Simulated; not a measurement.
# HfC (Fm-3m): frozen displacement of one atom in Python

Wanted for HfC (Fm-3m): a frozen displacement of one atom.

All numbers are computed with an electronic-structure code through its Python package. Level of theory: DFT PBE, plane waves, PAW.

### 1 The system

It takes space group Fm-3m (No. 225, cubic). Conventional cell: a = 4.650 Å, b = 4.650 Å, c = 4.650 Å, α = 90.00°, β = 90.00°, γ = 90.00°. Hf (site symmetry m-3m) has 6 C at 2.33 Å as nearest neighbours. C (site symmetry m-3m) has 6 Hf at 2.33 Å as nearest neighbours.

No structure file is read: the coordinates are typed or built in the script.

### 2 The code

Contents of hfc.py:

```python
"""Energy and force of HfC as one atom is pushed off its site."""

import warnings

import dft as az
import numpy as np

config = {
    "functional": "pbe",
    "filling": "gaussian",
}

warnings.simplefilter("ignore", az.DeckWarning)

vectors = np.array([
    [0.0, 2.325, 2.325],
    [2.325, 0.0, 2.325],
    [2.325, 2.325, 0.0],
])
crystal = (
    az.Lattice.of(vectors)
    .atom("Hf", [0.5, 0.5, 0.5])
    .atom("C", [0.0, 0.0, 0.0])
)

inverse = np.linalg.inv(np.array(crystal.lattice.vectors))
home = np.array(crystal.sites[0].position)
values = np.linspace(-0.2, 0.2, 5)
energies, pulls = [], []
for shift in values:
    moved = crystal.move(0, to=home + shift * inverse[0])
    model = (
        moved.calculation()
        .functional(config["functional"])
        .pseudopotentials("paw")
        .basis(19 * az.Ha)
        .kpoints(11, center="gamma")
        .occupations(config["filling"])
        .forces()
    )
    summary = model.run().report
    energies.append(summary["free_energy_ev"])
    pulls.append(summary["forces_ev_ang"][0][0])

# the force is minus the slope of the free energy
print("shift (A)   dE (eV)   force along x (eV/A)")
for shift, e, f in zip(values, energies, pulls):
    print(f"{shift:8.3f} {e - energies[2]:10.5f} {f:12.4f}")
print(f"stiffness from energies {2 * np.polyfit(values, energies, 2)[0]:.3f}, from forces {-np.polyfit(values, pulls, 1)[0]:.3f} eV/A^2")
```

### 3 The calls as engine input

The package turns the script's settings into the engine's input (first run):

```yaml
crystal:
  lattice:
    - [0.0, 2.325, 2.325]
    - [2.325, 0.0, 2.325]
    - [2.325, 2.325, 0.0]
  atoms:
    - { symbol: Hf, position: [0.543010752688172, 0.45698924731182794, 0.45698924731182794] }
    - { symbol: C, position: [0.0, 0.0, 0.0] }
basis:
  ecutwfc: 517.016338673772
kpoints:
  mp_grid:
    grid: [11, 11, 11]
    shift: [0.0, 0.0, 0.0]
hamiltonian:
  xc: pbe
  pseudopotentials:
    kind: paw
scf:
  occupations:
    method: gaussian
output:
  forces: true
```

### 4 The run

On the command line:

```sh
$ python hfc.py
```

**Question.** How stiff is this displacement, and do energies and forces agree?

**Answer**, as computed:

```
                                    quantity           value
                               runs compared               5
                             range of energy  77.50 meV/atom
lowest point, shift of atom 1 from run 1 (Å)           0.200
```

The curvature of the energy gives 7.793 eV/Å² and the slope of the force 8.364 eV/Å², a positive curvature. The mesh is modest for a metal, so energies can be off by several to tens of meV an atom and pressures by half a GPa or more; differences at equal mesh fare better. In a metal a curvature from energy changes of a few meV or less hangs on mesh and smearing, in size and even in sign. Spin-orbit coupling, which matters for elements this heavy, is left out. All periodic images of the atom move with it, so the curvature is one diagonal element of the zone-centre force constants and no normal mode; a positive value doesn't exclude soft modes in which several atoms move.

**Sources of the measured values.**

Hafnium carbide has the rock-salt structure ($Fm\bar{3}m$), with carbon in the octahedral holes of a face-centred cubic hafnium lattice and strong Hf–C bonds of mixed covalent, ionic and metallic character. The phase tolerates many carbon vacancies and its properties shift with carbon content, so the compiled values below are not fine tests of a calculation on stoichiometric HfC.

Reference works give the cubic cell edge as $4.638$ Å [7] and $4.64$ Å [9]; a third prints $4.641$ under the unit kX [8], though the number fits ångströms. At room temperature, zero-point motion and thermal expansion together enlarge the cell by roughly 0.1–0.2% over a static lattice, which is more than these values differ among themselves. The compiled X-ray density is $12.67$ g/cm³ [12], and a handbook gives $12.7$ g/cm³ [11]. An older handbook figure of $12.2$ g/cm³ [10] is too low for the ideal crystal with this cell.

The stiffness of the Hf–C network shows in the elastic modulus, measured by nanoindentation on a hot-pressed polycrystal at room temperature as $428 \pm 32$ GPa [1]. Compiled moduli are $433$ GPa [3] and $464$ GPa [2], the latter for hard-coating material, with a Poisson ratio of $0.18$ [2]. The first lies within the measured uncertainty and the second just above it.

Compiled mean linear expansion coefficients are $6.59 \times 10^{-6}$ K⁻¹ over 0–1200 °C [13] and $6.6 \times 10^{-6}$ K⁻¹ over 20–1500 °C [14]. An older value of $5.60 \times 10^{-6}$ K⁻¹ over 20–1000 °C [9] is low beside later measurements.

For the enthalpy of formation from the elements, compilations give $-230.1$ kJ/mol [4], $-251.04$ kJ/mol at 298 K [6] and $-60.1$ kcal/mol at 298.15 K [5]. The last two nearly coincide once converted, but both may be too negative.

In X-ray photoemission from an oxygen-deficient hafnium oxide film annealed in vacuum, a C 1s component at $282$ eV is attributed to Hf–C bonds, supported by new Hf 4f doublets [15]. It belongs to a carbide surface layer, not to bulk HfC.

Sources

[1] "High-entropy high-hardness metal carbides discovered by entropy descriptors" (2018, arXiv:1811.07730)
[2] a printed reference work, on hard coating materials and their mechanical thermal properties
[3] a printed reference work, on properties of hard compounds for cemented carbide tools
[4] a printed reference work, on thermochemical data of elements and inorganic compounds
[5] a printed reference work, on standard thermochemical properties of inorganic compounds
[6] a printed reference work, on heats of formation of ceramic compounds
[7] a printed reference work, on crystal data of ultrahigh-temperature ceramics and nitrides
[8] a printed reference work, on carbide, nitride and boride phases in superalloys
[9] a printed reference work, on properties of boride, silicide and carbide ceramics
[10] a printed reference work, on composition and properties of non-oxide ceramics
[11] a printed reference work, on thermal and electrical properties of inorganic compounds
[12] a printed reference work, on densities of metal borides and carbides
[13] a printed reference work, on physical properties of refractory transition metal compounds
[14] a printed reference work, on ultra-high temperature boride and carbide ceramics properties
[15] "Hafnium carbide formation in oxygen deficient hafnium oxide thin films" (2016, arXiv:1606.08227)

Run times: 6 timed runs behind this (inputs of 2 atoms) took 1.4 to 24 s of wall time each (median 5.5 s), on one thread of Arm Neoverse V2. The hosts were shared, so the times are rough. The program was a development build.
